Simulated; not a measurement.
The system is AlRh.

```
Rh Al
1.0
     2.97732    0.00000    0.00000
     0.00000    2.97732    0.00000
     0.00000    0.00000    2.97732
Rh Al
1 1
Direct
  0.50000 0.50000 0.50000
  0.00000 0.00000 0.00000
```

The cell comes from a database or a generator and needn't be the stable form of this composition.

Program: an electronic-structure code. Alike in all runs: task band structure; no spin polarisation; cell as given; k mesh 9 × 9 × 9; cutoff (eV) 246; smearing fermi-dirac 0.05 eV; basis error allowed 0.001 eV/atom.

Order these runs on this cell by their pressure, lowest first.
A. level PBEsol; potentials or basis all-electron LAPW, scalar-relativistic
B. level LDA; potentials or basis all-electron LAPW, scalar-relativistic
C. level PBEsol; potentials or basis all-electron LAPW, non-relativistic

B (-6.2 GPa), A (-1.2 GPa), C (3.6 GPa).

Caveats: relativity is left out, which matters for the heavier elements (some runs).

Not every run made on this cell is shown here.

Timing: 3 timed runs behind this (inputs of 2 atoms) took 8.2 to 21 s of wall time each, on one thread of Arm Neoverse V2 or Intel Xeon at 2.5 GHz (Skylake/Cascade Lake). The hosts were shared with other jobs. The program was a development build.
